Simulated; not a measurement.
# SiO2 (alpha-cristobalite): the structure under pressure

The task, for SiO2 (alpha-cristobalite): follow the structure under pressure.

Method: DFT PBE, scalar-relativistic, plane waves, PAW.

**Measured values to compare with.**

Q: Which phase do the spectra describe?
A: They belong to α-cristobalite, the tetragonal form stable against β-cristobalite at room temperature, space group P4₁2₁2. The samples are crystallised glasses and an oxide layer, all containing other phases.

Q: Where are the main Raman lines?
A: Crystallites formed in sol-gel silica annealed at 1200 °C give sharp lines at 232 and 416 cm⁻¹ [1]. A glass-ceramic made from rice husk ash shows asymmetric bands at about 114, 232 and 420 cm⁻¹, all attributed to symmetric Si–O–Si stretching [2]; the lowest is better described as a motion of nearly rigid tetrahedra. The oxide layer on SiOC–SiC after 100 solar ageing cycles gives 229, 416 and 1076 cm⁻¹ [3]. A further band at 700 cm⁻¹, also assigned to cristobalite [3], is doubtful, since the phase has no well-known Raman line there.

Q: What does infrared spectroscopy show?
A: The characteristic band lies at about 620 cm⁻¹ in the rice husk glass-ceramic [2] and at 619 cm⁻¹ by ATR in the solar-aged layer [3]. In chromium-containing sodium borosilicate glass, long heating moves two symmetric stretching bands down to 620 and 793 cm⁻¹, the positions expected for cristobalite, in line with X-ray diffraction [4]. The aged layer also has an ATR band at 1095 cm⁻¹ [3], close to one of amorphous silica.

Q: How do these frequencies compare with a static calculation?
A: The Raman line near 230 cm⁻¹ softens on heating towards the β phase, so a harmonic value for the zero-kelvin structure should lie somewhat higher. The strong infrared band at 1095 cm⁻¹ is not a pure transverse frequency, because its position also depends on the optics of the ATR measurement.

Q: What happens under pressure?
A: At room temperature, single crystals compressed in neon pass from cristobalite-II to cristobalite X-I at about 11 GPa, a first-order change seen by Raman scattering [5]. Neither is the tetragonal α phase. The onset on compression may lie above the pressure of equal enthalpy.

Sources

[1] "Ultraviolet luminescence of polycyclic aromatic hydrocarbons in partially consolidated sol-gel silica glasses" (2021, arXiv:2109.01698)
[2] "Agricultural wastes as a resource of raw materials for developing low-dielectric glass-ceramics" (2016, doi:10.1038/srep24617)
[3] "Silicon Oxycarbide and Silicon Oxycarbonitride Materials under Concentrated Solar Radiation" (2021, doi:10.3390/ma14041013)
[4] "Crystallization of Cristobalite in Sodium Borosilicate Glass in the Presence of Cr2O3" (2023, doi:10.3390/ma16145016)
[5] "Compressional pathways of α-cristobalite, structure of cristobalite X-I, and towards the understanding of seifertite formation" (2017, doi:10.1038/ncomms15647)

The values used for the comparison:

A printed reference work, monograph reports, for a bulk crystal of SiO2: lattice constant a 4.97 Å.

How close the calculation comes is told below.

## Step 1: The starting structure

The structure is tetragonal, space group P4_12_12 (No. 92). The conventional cell has a = 4.972 Å, b = 4.972 Å, c = 6.922 Å, α = 90.00°, β = 90.00°, γ = 90.00°. Si (site symmetry 2) is surrounded by 4 O at 1.60 Å. Around O (site symmetry 1) lie 2 Si at 1.60 Å.

Coordinates:

```
CELL_PARAMETERS angstrom
4.97200 0.00000 0.00000
0.00000 4.97200 0.00000
0.00000 0.00000 6.92200
ATOMIC_POSITIONS crystal
Si 0.30030 0.30030 0.00000
Si 0.19970 0.80030 0.25000
Si 0.69970 0.69970 0.50000
Si 0.80030 0.19970 0.75000
O 0.23920 0.10440 0.17870
O 0.39560 0.73920 0.42870
O 0.76080 0.89560 0.67870
O 0.60440 0.26080 0.92870
O 0.73920 0.39560 0.57130
O 0.89560 0.76080 0.32130
O 0.26080 0.60440 0.07130
O 0.10440 0.23920 0.82130
```

## Step 2: Cell and atoms relaxed at 0 GPa

input.yaml

```yaml
crystal:
  lattice:
    - [4.972, 0.0, 0.0]
    - [0.0, 4.972, 0.0]
    - [0.0, 0.0, 6.922]
  atoms:
    - { symbol: Si, position: [0.3003, 0.3003, 0.0] }
    - { symbol: Si, position: [0.1997, 0.8003, 0.25] }
    - { symbol: Si, position: [0.6997, 0.6997, 0.5] }
    - { symbol: Si, position: [0.8003, 0.1997, 0.75] }
    - { symbol: O, position: [0.2392, 0.1044, 0.1787] }
    - { symbol: O, position: [0.3956, 0.7392, 0.4287] }
    - { symbol: O, position: [0.7608, 0.8956, 0.6787] }
    - { symbol: O, position: [0.6044, 0.2608, 0.9287] }
    - { symbol: O, position: [0.7392, 0.3956, 0.5713] }
    - { symbol: O, position: [0.8956, 0.7608, 0.3213] }
    - { symbol: O, position: [0.2608, 0.6044, 0.0713] }
    - { symbol: O, position: [0.1044, 0.2392, 0.8213] }
scf:
  occupations: { method: fixed }
output:
  forces: true
  stress: true
  eigenvalues: true
  write_density: true
  write_potential: true
  elf: true
  volumetric_format: npy
hamiltonian:
  xc: pbe
basis:
  ecutwfc: 600
kpoints:
  mp_grid: { grid: [5, 5, 4] }
relax:
  f_tol: 0.002
  max_steps: 60
  cell: { stress_tol: 0.01, p_target: 0 }
```

Started as:

```console
dft run input.yaml --threads 4 --pin off --max-ram 10240MiB --backend cpu --events-out ev --progress --plain --runs-dir out
```

What it wrote:

```text
Warning: RAYON_NUM_THREADS=4 ignored (pool sized by the plan → 4); use --threads N
Engine: dft, x86_64-unknown-linux-gnu
Pseudopotentials: kind: paw
Pseudopotential: Si, paw, valence charge 4, recommended cutoff 420 eV (normal), Si.paw
Pseudopotential: O, paw, valence charge 6, recommended cutoff 420 eV (normal), O.paw
Functional definition: PBE
  parameter kappa = 0.804
  parameter beta = 0.06672455060314922
  exchange = pbe_x(kappa = kappa, mu = beta*pi^2/3)
  correlation = pbe_c(beta = beta)
Crystal: 12 atoms, lattice volume = 171.117 Å³
Basis set: ecut = 600 eV, 5699 PW (Γ), exchange–correlation on 80×80×120 points (8 copies of the dense FFT grid, shifted against one another)
Bands: 44, of which v1, the nominal top of the filled ones, is band 32 counted from 1 (31 counted from 0)
Symmetry: 8 space group operations
Space group: P41212 (ITA 92), of the structure as read, at distance tolerance 5.6e-5 Å
k-points: 18 of 100 (time reversal used)
Non-local potential: Si, projectors of the file, l = 0: 2, l = 1: 2, l = 2: 2
Non-local potential: O, projectors of the file, l = 0: 2, l = 1: 2, l = 2: 1
PAW form: soft (Blöchl's): semilocal exchange-correlation on the pseudo side does not see the compensation charge
PAW one-centre angular grid: Si, 110 points (default); XC on 64 Gauss nodes
PAW one-centre angular grid: O, 110 points (default); XC on 64 Gauss nodes
Initial density: superposition of atomic densities (neutral atoms: chi_scale 0, normalization atom), corrected by the library's trained network
Initial wavefunctions: pseudopotential atomic-orbital guess
Functional: x = pbe(κ = 0.804, μ = 0.2195149727645171), c = pbe(β = 0.06672455060314922)
SCF iter   1: F=—  HF=-7096.240766 eV  |F-HF|=—  |Δ(HF+E_count)|=         —  Δρ=1.20e-3  dr2=4.87e-4  ethr=1.77e-3  ⟨swp⟩=4.7  Hψ=3383  notcnv=0  defer=169
preconditioner: auto → Resta (q_TF=auto, 2.316 Å⁻¹)  ε∞=2.8  [insulator: Δε(μ)=5.796 eV  Ē_g=16.885 eV  n_scr=36 (ndim 8)  ℏωp=22.7 eV  f_vac=0.229  ε∞_Penn≈2.8]
SCF iter   2: F=—  HF=-7096.242908 eV  |F-HF|=—  |Δ(HF+E_count)|=   2.14e-3  Δρ=6.38e-4  dr2=1.46e-4  ethr=7.61e-7  ⟨swp⟩=2.8  Hψ=1699  notcnv=0  defer=179
SCF iter   3: F=—  HF=-7096.243528 eV  |F-HF|=—  |Δ(HF+E_count)|=   6.20e-4  Δρ=1.82e-4  dr2=3.80e-5  ethr=2.28e-7  ⟨swp⟩=2.0  Hψ=1303  notcnv=0  defer=179
SCF iter   4: F=—  HF=-7096.243352 eV  |F-HF|=—  |Δ(HF+E_count)|=   1.76e-4  Δρ=4.23e-5  dr2=1.45e-6  ethr=5.93e-8  ⟨swp⟩=2.0  Hψ=1122  notcnv=0  defer=171
SCF iter   5: F=—  HF=-7096.243354 eV  |F-HF|=—  |Δ(HF+E_count)|=   1.94e-6  Δρ=1.86e-5  dr2=3.28e-7  ethr=2.27e-9  ⟨swp⟩=3.0  Hψ=1333  notcnv=0  defer=172
SCF iter   6: F=-7096.243354 eV  HF=-7096.243354 eV  |F-HF|=5.65e-9  |Δ(HF+E_count)|=   5.31e-7  Δρ=2.06e-6  dr2=4.87e-9  ethr=1.56e-10  ⟨swp⟩=19.3  Hψ=7221  notcnv=0
SCF 1 converged in 6 iterations: F = -7096.243354 eV  dr2 = 4.87e-9
relax step   1: F+E_penalty+E_count = -7096.24335449 eV  Δ(F+E_penalty+E_count) = +0.000e0 eV  max|allowed force component| = 3.889e-1 eV/Å  Δτ_max = 0.0000 Å  P = +7.608 GPa  Ω = 171.117 Å³  (6 SCF iters, dr2 threshold 1.00e-7 eV, accepted)
[... from here on, the SCF cycles and remarks between the steps are left out ...]
relax step   2: F+E_penalty+E_count = -7096.36957258 eV  Δ(F+E_penalty+E_count) = -1.262e-1 eV  max|allowed force component| = 1.977e-1 eV/Å  Δτ_max = 0.0086 Å  P = +3.960 GPa  Ω = 175.180 Å³  energy of the carried Pulay correction = -6.598e-4 eV  (5 SCF iters, dr2 threshold 1.20e-6 eV, accepted)
relax step   3: F+E_penalty+E_count = -7096.42313912 eV  Δ(F+E_penalty+E_count) = -5.357e-2 eV  max|allowed force component| = 2.542e-2 eV/Å  Δτ_max = 0.0142 Å  P = +0.177 GPa  Ω = 180.212 Å³  energy of the carried Pulay correction = -1.442e-3 eV  (6 SCF iters, dr2 threshold 1.20e-6 eV, accepted)
relax step   4: F+E_penalty+E_count = -7096.42469645 eV  Δ(F+E_penalty+E_count) = -1.557e-3 eV  max|allowed force component| = 5.857e-3 eV/Å  Δτ_max = 0.0125 Å  P = +0.150 GPa  Ω = 181.202 Å³  energy of the carried Pulay correction = -1.592e-3 eV  (6 SCF iters, dr2 threshold 1.04e-7 eV, accepted)
relax step   5: F+E_penalty+E_count = -7096.42594266 eV  Δ(F+E_penalty+E_count) = -1.246e-3 eV  max|allowed force component| = 2.965e-3 eV/Å  Δτ_max = 0.0229 Å  P = -0.003 GPa  Ω = 183.107 Å³  energy of the carried Pulay correction = -1.876e-3 eV  (6 SCF iters, dr2 threshold 5.88e-8 eV, accepted)
relax step   6: F+E_penalty+E_count = -7096.42586419 eV  Δ(F+E_penalty+E_count) = +7.847e-5 eV  max|allowed force component| = 7.894e-3 eV/Å  Δτ_max = 0.0075 Å  P = +0.110 GPa  Ω = 183.522 Å³  energy of the carried Pulay correction = -1.938e-3 eV  (7 SCF iters, dr2 threshold 5.50e-10 eV, rejected (line search))
relax step   7: F+E_penalty+E_count = -7096.42596831 eV  Δ(F+E_penalty+E_count) = -2.565e-5 eV  max|allowed force component| = 9.720e-4 eV/Å  Δτ_max = 0.0037 Å  P = +0.001 GPa  Ω = 183.382 Å³  energy of the carried Pulay correction = -1.917e-3 eV  (8 SCF iters, accepted)
relax step   8: F+E_penalty+E_count = -7096.42595044 eV  Δ(F+E_penalty+E_count) = +1.786e-5 eV  max|allowed force component| = 2.752e-4 eV/Å  Δτ_max = 0.0033 Å  P = -0.001 GPa  Ω = 183.626 Å³  energy of the carried Pulay correction = -1.953e-3 eV  (8 SCF iters, accepted)
relax step   9: F+E_penalty+E_count = -7096.42804029 eV  Δ(F+E_penalty+E_count) = -2.090e-3 eV  max|allowed force component| = 4.007e-4 eV/Å  Δτ_max = 0.0000 Å  P = -0.001 GPa  Ω = 183.626 Å³  stress off target by 9.40e-4 GPa  SCF on the basis re-selected at this cell (its energy is not comparable with the rows above)  (6 SCF iters)
basis re-selected at this cell: Δ(F+E_penalty+E_count) = -2.090e-3 eV, ΔP = +0.000 GPa vs the last step (what re-selecting the basis moved, of the pressure what is left beyond the Pulay correction that the steps carried, after the strain that the cell walked since its last selection, with what the two solves' SCF thresholds leave and, on support functions, any second-order correction that the steps lacked; it is no measure of the basis error at this ecutwfc). The dense FFT grid was sized anew with the basis: this SCF ran on 45×45×60 points, the steps before it on 40×40×60, so part of this shift can come from that change (see relax.cell in the input reference). This SCF's stress stands 9.40e-4 GPa from its target on what of the cell is left free (relax.cell.stress_tol is 1.00e-2 GPa) and its largest allowed force component is 4.01e-4 eV/Å (relax.f_tol is 2.00e-3 eV/Å): within both
SCF converged after 6 iterations
Free energy (F): -7096.428040 eV
Harris-Foulkes:  -7096.428040 eV  (|F-HF|=7.28e-12)
Internal energy: -7096.428040 eV  (E = F + TS)
E sigma→0 (E₀):  -7096.428040 eV
Fermi energy:    0.885879 eV
--- Per-component energies (eV) ---
  E_band       = -383.965281
  E_kinetic    = 1604.519194
  E_local      = -4685.568637  (includes V_loc(G=0)·N_el)
  E_nonlocal   = 480.180650
  E_hartree    = 1734.466661
  E_xc         = -815.123428
  E_vxc        = -945.844848  (∫ρ·V_xc dr)
  E_paw        = -3324.823641  (= ΣΔE_a)
  E_vpaw       = -306.190083  (= ΣTr[D̂ρ^β])
  E_aug_tail   = 0.005140  (compensation charges beyond the density's cutoff)
  E_ewald      = -2090.083979
  E_smearing   = -0.000000  (= −TS)
  E_closure    = -0.000000  (closes the sum)
  Σ components = -7096.428040   (vs F -7096.428040, Δ=0.00e0)
--- Forces (eV/Å), atoms counted from 1 ---
  atom   1  Si     0.00010570     0.00010570     0.00000000
  atom   2  Si    -0.00010570     0.00010570    -0.00000000
  atom   3  Si    -0.00010570    -0.00010570     0.00000000
  atom   4  Si     0.00010570    -0.00010570    -0.00000000
  atom   5  O     -0.00002417    -0.00040074    -0.00001362
  atom   6  O      0.00040074    -0.00002417    -0.00001362
  atom   7  O      0.00002417     0.00040074    -0.00001362
  atom   8  O     -0.00040074     0.00002417    -0.00001362
  atom   9  O     -0.00002417     0.00040074     0.00001362
  atom  10  O      0.00040074     0.00002417     0.00001362
  atom  11  O      0.00002417    -0.00040074     0.00001362
  atom  12  O     -0.00040074    -0.00002417     0.00001362
  max |Σ_I F_I| component: 3.90e-18 eV/Å
--- Stress (GPa, compression-positive) ---
       -0.000940       0.000000      -0.000000
        0.000000      -0.000940       0.000000
       -0.000000       0.000000      -0.000214
  P = ⅓ Tr σ = -0.0007 GPa (-0.007 kbar)
--- Band table (eV; the first three rows and the last of 18) ---
  k-point 0: bands = ["-18.4154", "-17.5542", "-17.5542", "-16.4296", "-16.4020", "-16.4011", "-16.3860", "-16.3860", "-8.6438", "-6.5248", "-6.5248", "-4.8298", "-4.7551", "-4.7551", "-4.2891", "-4.1531", "-1.9466", "-1.9466", "-1.9354", "-1.4357", "-1.3844", "-1.1238", "-0.9326", "-0.8833", "-0.8833", "-0.3918", "-0.3918", "-0.2573", "0.2211", "0.6346", "0.6346", "0.8859", "6.3982", "9.5648", "9.5648", "9.7640", "9.7640", "10.2271", "10.4845", "11.6411", "11.6411", "11.8423", "11.8814", "12.0422"]
[... 3 lines left out ...]
--- Relaxed structure (8 steps of the walk, 7 accepted, 1 SCFs on fresh bases) ---
  F+E_penalty+E_count = -7096.42804029 eV   max|allowed force component| = 4.007e-4 eV/Å   (the final SCF, on the basis selected at the relaxed cell)
  cell:  # Å, volume = 183.6263 Å³
    - [5.084683819378875, -1.4660853465536523e-33, -6.7247596502489944e-18]
    - [-7.761628305284041e-34, 5.084683819378875, -1.2947369865117697e-34]
    - [-9.362185498596849e-18, -1.8025736498041635e-34, 7.102430284655284]
  atoms:
    - { symbol: Si, position: [0.2937382927935666, 0.2937382927935666, 2.0913340335548108e-19] }
    - { symbol: Si, position: [0.2062617072064333, 0.7937382927935664, 0.25] }
    - { symbol: Si, position: [0.7062617072064334, 0.7062617072064334, 0.5] }
    - { symbol: Si, position: [0.7937382927935664, 0.2062617072064333, 0.75] }
    - { symbol: O, position: [0.2412231212885088, 0.09321455046938362, 0.17409254427214607] }
    - { symbol: O, position: [0.40678544953061624, 0.7412231212885088, 0.4240925442721461] }
    - { symbol: O, position: [0.7587768787114911, 0.9067854495306162, 0.6740925442721462] }
    - { symbol: O, position: [0.5932145504693837, 0.25877687871149113, 0.9240925442721463] }
    - { symbol: O, position: [0.7412231212885088, 0.40678544953061624, 0.5759074557278541] }
    - { symbol: O, position: [0.9067854495306162, 0.7587768787114911, 0.3259074557278539] }
    - { symbol: O, position: [0.25877687871149113, 0.5932145504693837, 0.07590745572785394] }
    - { symbol: O, position: [0.09321455046938361, 0.2412231212885088, 0.8259074557278541] }
```

Run time: 66 s. Hardware: 4 threads of Intel Xeon at 2.70GHz, shared host; peak memory 0.78 GiB.

Relaxation path:

| step | E - E(step 1) (eV/cell) | largest force component (eV/Å) | pressure (GPa) | volume (Å³) |
| --- | --- | --- | --- | --- |
| 1 | 0.0000 | 0.3889 | 7.61 | 171.12 |
| 2 | -0.1262 | 0.1977 | 3.96 | 175.18 |
| 3 | -0.1798 | 0.0254 | 0.18 | 180.21 |
| 4 | -0.1813 | 0.0059 | 0.15 | 181.20 |
| 5 | -0.1826 | 0.0030 | 0.00 | 183.11 |
| 6 | -0.1825 | 0.0079 | 0.11 | 183.52 |
| 7 | -0.1826 | 0.0010 | 0.00 | 183.38 |
| 8 | -0.1826 | 0.0003 | 0.00 | 183.63 |
| 9 | -0.1847 | 0.0004 | 0.00 | 183.63 |

Step 1 is the start. Step 9 repeats the geometry before it on a plane-wave basis chosen anew for that cell, so its energy need not be comparable with the rows above. Step 6 was tried and not accepted.

«Before» is this run's own start.

|  | before | after | change |
| --- | --- | --- | --- |
| a (Å) | 4.972 | 5.085 | +2.3 % |
| b (Å) | 4.972 | 5.085 | +2.3 % |
| c (Å) | 6.922 | 7.102 | +2.6 % |
| volume (Å³/atom) | 14.26 | 15.30 | +7.3 % |
| shortest distance (Å) | 1.603 | 1.625 | +1.4 % |
| space group (0.01 Å) | P4_12_12 | P4_12_12 | same |

The run keeps the 8 symmetry operations of the start, so it could not have lowered the symmetry.

Density in a lattice plane of the grid's cell (edges 5.08 and 7.10 Å, at 0.241 of the third edge), which holds O.

Ten even steps from ' ' (0.00 e/Å³) to '@' (6.70 e/Å³):
```
    ....        ..==%%@@++..        
..--==--..      ..==%%@@++::        
==%%@@**::        ..--==::..      ..
==%%@@**::            ....        ::
..----::                          ..
                                    
                                    
                          ....      
                                    
                                    
                                    
                                    
                                    
                                    
                                    
        ....                        
        ....                        
        ....                        
                                    
                ....----::          
```
Columns run along the first of these edges and rows up along the second, over one cell in 18 and 20 even steps from the bottom left corner. Atoms in the plane (fractional): O at (0.59, 0.92), O at (0.09, 0.83).

ELF in the same plane.

Values, 12 rows by 8 columns:
```
0.74 0.84 0.57 0.47 0.79 0.42 0.71 0.16
0.79 0.39 0.72 0.15 0.73 0.84 0.56 0.47
0.81 0.85 0.68 0.04 0.20 0.30 0.13 0.21
0.22 0.53 0.34 0.01 0.05 0.34 0.49 0.23
0.06 0.03 0.01 0.00 0.15 0.54 0.68 0.48
0.06 0.00 0.00 0.00 0.11 0.51 0.64 0.43
0.00 0.00 0.01 0.00 0.01 0.17 0.29 0.11
0.01 0.23 0.38 0.17 0.01 0.00 0.01 0.00
0.16 0.60 0.72 0.53 0.09 0.00 0.00 0.00
0.20 0.65 0.75 0.59 0.07 0.02 0.01 0.00
0.06 0.42 0.64 0.32 0.20 0.52 0.33 0.01
0.19 0.29 0.09 0.20 0.81 0.85 0.68 0.04
```
Columns run along the first of these edges and rows up along the second, over one cell in 8 and 12 even steps from the bottom left corner. Atoms in the plane (fractional): O at (0.59, 0.92), O at (0.09, 0.83).

Both are smooth fields of the valence electrons: close to the nuclei they are not physical.

The highest ELF values outside the cores: 0.86 in the shell around O, 0.6 Å from O; 0.85 on the O–Si line, 0.7 Å from O.

(Part 1 of 3 ends here.)
